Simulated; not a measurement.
**Charge transition levels of the P vacancy in BP, term by term**

Method: DFT PBE, scalar-relativistic, plane waves, PAW. Run with 420 eV cutoff, 3×3×3 k-mesh, Gaussian smearing of 0.01 eV, collinear spin in charge 0, +2 alone.

Host crystal, relaxed:

```
CELL_PARAMETERS angstrom
3.19974 0.00000 0.00000
-1.59987 2.77106 0.00000
0.00000 0.00000 5.30562
ATOMIC_POSITIONS crystal
B 0.66667 0.33333 0.50038
B 0.33333 0.66667 0.00038
P 0.66667 0.33333 0.87462
P 0.33333 0.66667 0.37462
```

The P vacancy was set at (0.667, 0.333, 0.875) of the host cell, in a supercell of 48 sites (565 Å³), relaxed at fixed cell in each charge q. The host's Kohn–Sham gap is 1.08 eV and its static dielectric constant 9.2 (mean). For each charge: the supercell's free energy over the neutral one with q electrons exchanged at the valence band top, F(q) − F(0) + qE_v; the image-charge term; and the term that aligns the potential far from the defect with the host's.

```tsv
q	F(q) − F(0) + qE_v (eV)	image charge (eV)	alignment (eV)
+2	0.928	1.076	-1.197
+1	-0.132	0.269	-0.521
0	0.000	0.000	0.000
```

Q: Add the terms and find the levels between neighbouring charges, ε(q/q′) = [A(q′) − A(q)]/(q − q′), with and without the two corrections.

A: A(q): 0.807 eV for +2, -0.384 eV for +1, 0.000 eV for 0.
```json
{"level": "(+2/+1)", "corrected (eV over E_v)": "-1.19", "uncorrected (eV)": "-1.06"}
{"level": "(+1/0)", "corrected (eV over E_v)": "0.38", "uncorrected (eV)": "0.13"}
```

As a check, a point charge in a simple cubic cell of this volume has q²αe²/(2εL) = 0.268 q² eV (e² = 14.40 eV Å, α = 2.837, L = 8.26 Å); the shape of the real cell and the anisotropy of ε can change it somewhat. The term grows as q², so it pushes donor levels down and acceptor levels up. The program doubts the alignment for q = +2, +1, so levels beside it are uncertain by about that term.

Q: Which of these charges is lowest with the Fermi level at the valence band top, at mid-gap and at the conduction band bottom?

A: The line A(q) + qE_F that lies lowest gives the charge: +1 at E_F = 0.00 eV, 0 at E_F = 0.54 eV, 0 at E_F = 1.08 eV. (+2/+1) falls outside this Kohn–Sham gap, so the change of charge isn't reached within it; the real gap is usually wider and may hold a localised level, while a level that comes from a carrier in the host's bands only marks the band edge and moves with it. In charge +2, 0 the cell has partly filled levels, from a carrier spread over the host's bands, a defect level that the small cell broadens into a band, or a degenerate defect level that the symmetric start can't split, so the levels beside it are doubtful. In charge +2 the extra carrier may sit in the host's bands, sampled away from their edge; a term of -1.19 eV would put the level beside it at that edge (it also undoes corrections that don't apply to a spread carrier) and isn't included above. Without the alignment that the program doubts, the level (+1/0) would lie at -0.14 eV, outside the gap, so these runs don't decide whether the defect changes charge there. Charges beyond those computed could lie lower near the band edges.

Q: The neutral defect forms at 5.80 eV with atoms taken from and returned to the elements. What are the formation energies at those three Fermi levels, and what share of sites would hold the defect at 1200 K with E_F at mid-gap, if the host still stood at that temperature?

A: E_f = E_f(0) + A(q) + qE_F = 5.42, 5.80, 5.80 eV. In the dilute limit the share is exp(−E_f/k_BT) = exp(−5.801/0.1034) = 4.3×10⁻²⁵, leaving out degeneracy and vibrational entropy. This is the P-rich limit; a poorer supply of P lowers E_f, in a binary host by up to its heat of formation per P atom. The small cell and the narrow Kohn–Sham gap leave errors of tenths of an eV or more, which change the share by orders of magnitude.

Cost: 6 of the runs behind this (inputs of 4 to 48 atoms) needed 0.82 s to 9.3 min of wall time each (median 97 s), on 1 to 8 threads of Arm Neoverse N1 (where recorded). For example: PBE single point (48 atoms), 36 s on 4 threads; PBE relaxation (3 runs, 47 atoms), 2.6 to 9.3 min each on 4 threads. Launch command of the longest: `dft run input.yaml --threads 4 --pin off --max-ram 8192MiB --backend cpu --events-out ev --progress --plain --runs-dir out`. This isn't a like-for-like benchmark. Some machines were shared, so the times are rough. The program was a development build.
